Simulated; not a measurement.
**MnBr2: the effect of functional**

The system is MnBr2.

```
CELL_PARAMETERS angstrom
3.84530 0.00000 0.00000
-1.92265 3.33013 0.00000
0.00000 0.00000 6.23099
ATOMIC_POSITIONS crystal
Br 0.66667 0.33333 0.75000
Br 0.33333 0.66667 0.25000
Mn 0.00000 0.00000 0.00000
```

The cell isn't the ideal one: volume scaled by 1.02.

Alike in all runs:

- Program: an electronic-structure code
- Task: single point
- Potentials or basis: built-in PAW
- k mesh: 8 × 8 × 5
- Occupations: fermi-dirac, width 0.05 eV
- Spin: collinear spin, ferromagnetic start
- Starting moments: [0.0, 0.0, 4.0] μB

```tsv
functional	cutoff	gap on the mesh (eV)	pressure (GPa)	largest force (eV/Å)
LDA	420 eV (not typed: the program's choice for these potentials)	1.17	-4.2	0.64
PBEsol	420 eV (not typed: the program's choice for these potentials)	1.43	-2.2	0.50
r2SCAN	500 eV (not typed: the program's choice for these potentials)	?	?	?
```

Question: What does the run with functional r2SCAN give?

Answer: gap on the mesh 2.59 eV; pressure -0.3 GPa; largest force 0.34 eV/Å.

Caveats: odd divisions of the mesh miss points on the zone boundary, where band edges often lie, so the gap on the mesh can be too wide; the cell's inner coordinates are idealised or old, which leaves forces on the atoms; the PAW data sets come from PBE, with cores solved anew for the run's functional, which leaves a small shift of forces and pressure; this functional lacks dispersion, which binds the layers, so the pressure and a relaxed spacing across them are unreliable (some runs); the magnetic or orbital state may not be the lowest (some runs).

A k mesh can miss the band edges.

Runs at the PBE level aren't shown here.

Wall time of the runs with 3 atoms in the input: r2SCAN single point, 6.7 s on 2 threads of AMD EPYC 9R45 (Zen 5); PBEsol single point, 9.9 s on 2 threads of AMD EPYC 7R43 (Zen 3); LDA single point, 9.9 s on 2 threads of AMD EPYC 7R43 (Zen 3). Launch command: `dft run input.yaml --threads 2 --pin off --max-ram 5632MiB --backend cpu --events-out ev --progress --plain --runs-dir out`. Each time covers all that its run computed. The hosts were shared with other jobs. The program was a development build.
